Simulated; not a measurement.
# HfS3: how settings move the results

The task here is to estimate one member of a computed series from the others.

Method: DFT PBE, scalar-relativistic, plane waves, PAW for the base; runs at other levels say so in their headings and inputs.

1 further run of the same task is left out (set aside as unsound or not needed). Runs told in other sessions of the task aren't counted.

### The system as given

The structure is monoclinic, space group P2_1/m (No. 11). Conventional cell: a = 5.134 Å, b = 3.599 Å, c = 9.169 Å, α = 90.00°, β = 97.56°, γ = 90.00°. Around Hf (site symmetry m) lie 8 S at 2.58 to 2.72 Å. S (site symmetry m) is surrounded by 1 S at 2.07 Å and 2 Hf at 2.59 Å. S (site symmetry m) has 4 Hf at 2.58 to 2.72 Å in its first shell of neighbours.

Coordinates:

```
CELL_PARAMETERS angstrom
5.13401 0.00000 0.00000
0.00000 3.59888 0.00000
-1.20588 0.00000 9.08945
ATOMIC_POSITIONS crystal
Hf 0.28558 0.75000 0.65136
Hf 0.71442 0.25000 0.34864
S 0.87573 0.75000 0.17818
S 0.12427 0.25000 0.82182
S 0.23770 0.25000 0.44810
S 0.76230 0.75000 0.55190
S 0.52716 0.25000 0.82195
S 0.47284 0.75000 0.17805
```

Source of the structure: the Materials Project (structure only). It is taken as it stands there.

### The base run, which the others are set against

The input, input.yaml:

```yaml
crystal:
  lattice:
    - [5.1340115123, 0.0, 0.0]
    - [0.0, 3.59888445, 0.0]
    - [-1.205881944, 0.0, 9.0894540011]
  atoms:
    - { symbol: Hf, position: [0.28558485, 0.75, 0.65135954] }
    - { symbol: Hf, position: [0.71441515, 0.25, 0.34864046] }
    - { symbol: S, position: [0.87572904, 0.75, 0.17818478] }
    - { symbol: S, position: [0.12427096, 0.25, 0.82181522] }
    - { symbol: S, position: [0.23770236, 0.25, 0.44809899] }
    - { symbol: S, position: [0.76229764, 0.75, 0.55190101] }
    - { symbol: S, position: [0.52715722, 0.25, 0.82195145] }
    - { symbol: S, position: [0.47284278, 0.75, 0.17804855] }
basis:
  ecutwfc: 420
kpoints:
  mp_grid: { grid: [6, 8, 4] }
hamiltonian:
  xc: pbe
scf:
  occupations: { method: gaussian, width: 0.02 }
output:
  forces: true
  stress: true
  eigenvalues: true
  populations: true
  write_density: true
  write_potential: true
  elf: true
  volumetric_format: npy
```

Its results, from an earlier run: -4608.0700 eV/atom at zero smearing, pressure 2.15 GPa, largest force 0.461 eV/Å, gap on the mesh 1.11 eV, in 8 SCF cycles and 51 s.

Set-up of the first run:

The input, input.yaml:

```yaml
crystal:
  lattice:
    - [5.1340115123, 0.0, 0.0]
    - [0.0, 3.59888445, 0.0]
    - [-1.205881944, 0.0, 9.0894540011]
  atoms:
    - { symbol: Hf, position: [0.28558485, 0.75, 0.65135954] }
    - { symbol: Hf, position: [0.71441515, 0.25, 0.34864046] }
    - { symbol: S, position: [0.87572904, 0.75, 0.17818478] }
    - { symbol: S, position: [0.12427096, 0.25, 0.82181522] }
    - { symbol: S, position: [0.23770236, 0.25, 0.44809899] }
    - { symbol: S, position: [0.76229764, 0.75, 0.55190101] }
    - { symbol: S, position: [0.52715722, 0.25, 0.82195145] }
    - { symbol: S, position: [0.47284278, 0.75, 0.17804855] }
basis:
  ecutwfc: 420
kpoints:
  mp_grid: { grid: [6, 8, 4] }
hamiltonian:
  xc: lda
scf:
  occupations: { method: gaussian, width: 0.02 }
output:
  forces: true
  stress: true
  eigenvalues: true
relax:
  adjacent_minimum: "off"
  f_tol: 0.01
  max_steps: 60
  cell: { stress_tol: 0.05 }
```

Command:

```
$ dft run input.yaml --threads 2 --pin off --max-ram 5120MiB --backend cpu --events-out ev --progress --plain --runs-dir out
```

Among the steps run: Relaxation, functional: LDA; Relaxing with functional PBEsol; Relaxing with functional PBE; Relaxing with functional r2SCAN.

One table of the session follows, with a row left open; its other results are not shown here.

It belongs to the step «The sweep of the functional of a full relaxation side by side». 

| functional | a (Å) | b (Å) | c (Å) | β (°) | volume (Å³/atom) |
| --- | --- | --- | --- | --- | --- |
| LDA | ? | ? | ? | ? | ? |
| PBEsol | 5.039 | 3.568 | 9.079 | 97.10 | 20.25 |
| PBE | 5.153 | 3.619 | 9.837 | 96.23 | 22.80 |
| r2SCAN | 5.143 | 3.609 | 9.226 | 97.45 | 21.22 |

**Question.** Estimate the row for LDA.

**Answer.** a (Å): 4.975; b (Å): 3.538; c (Å): 8.798; β (°): 97.22; volume (Å³/atom): 19.21. In the column «a (Å)» it is the lowest.

Caveats from the session: Layers here are held mostly by dispersion, which this level lacks, so their spacing and the stiffness across them are unreliable there.

Wall time of the runs with 8 atoms in the input, where recorded: PBE single point, 25 s; PBEsol cell relaxation, 4.9 min; LDA cell relaxation, 5 min; PBE cell relaxation, 5.8 min; r2SCAN cell relaxation, 5.8 min. They ran on 2 threads of Intel Xeon at 2.5 GHz (Skylake/Cascade Lake) or Intel Xeon at 2.7 GHz. This isn't a like-for-like benchmark. The hosts were shared with other jobs. The program was a development build.
